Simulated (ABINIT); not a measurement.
Crystal: HgS.

```xyz
2
Lattice="0.0000 2.7908 2.7908 2.7908 0.0000 2.7908 2.7908 2.7908 0.0000" Properties=species:S:1:pos:R:3 pbc="T T T"
Hg    0.0000    0.0000    0.0000
S     2.7908    2.7908    2.7908
```

Measurements of this composition are mostly on another form, of space group No. 152.

Base run:

- Program: ABINIT 10.8.3 (patched build)
- Functional: WC
- Potentials or basis: JTH PAW PBE v2.0
- Cutoff: 544 eV
- k mesh: 8 × 8 × 8
- Occupations: fermi-dirac, width 0.05 eV
- Spin: spin-orbit coupling, no magnetisation

Its results: band gap on the k mesh none (metal or under the smearing width); pressure -5.1 GPa.

Q: After a change of settings the same cell gave: band gap on the k mesh none (metal or under the smearing width); pressure -6.6 GPa. Which change was it?
A. functional from WC to SOGGA
B. functional from WC to PBEsol
C. functional from WC to PW91; spin from spin-orbit coupling, no magnetisation to no spin polarisation
D. functional from WC to RPBE; spin from spin-orbit coupling, no magnetisation to no spin polarisation

A: A.

Caveats: the PAW data sets were made with another functional, which shifts forces and pressure a little.

Runs at the PBE level aren't shown here.

Time and hardware: 7 timed runs behind this (inputs of 2 atoms) needed 80 s to 12 min of wall time each (median 2.4 min), on one thread of Arm Neoverse N1 or Arm Neoverse V1. Among them: WC band structure, 80 s; SOGGA band structure with spin-orbit coupling, 12 min. The times give a sense of scale, and aren't a controlled comparison. The hosts were shared with other jobs.
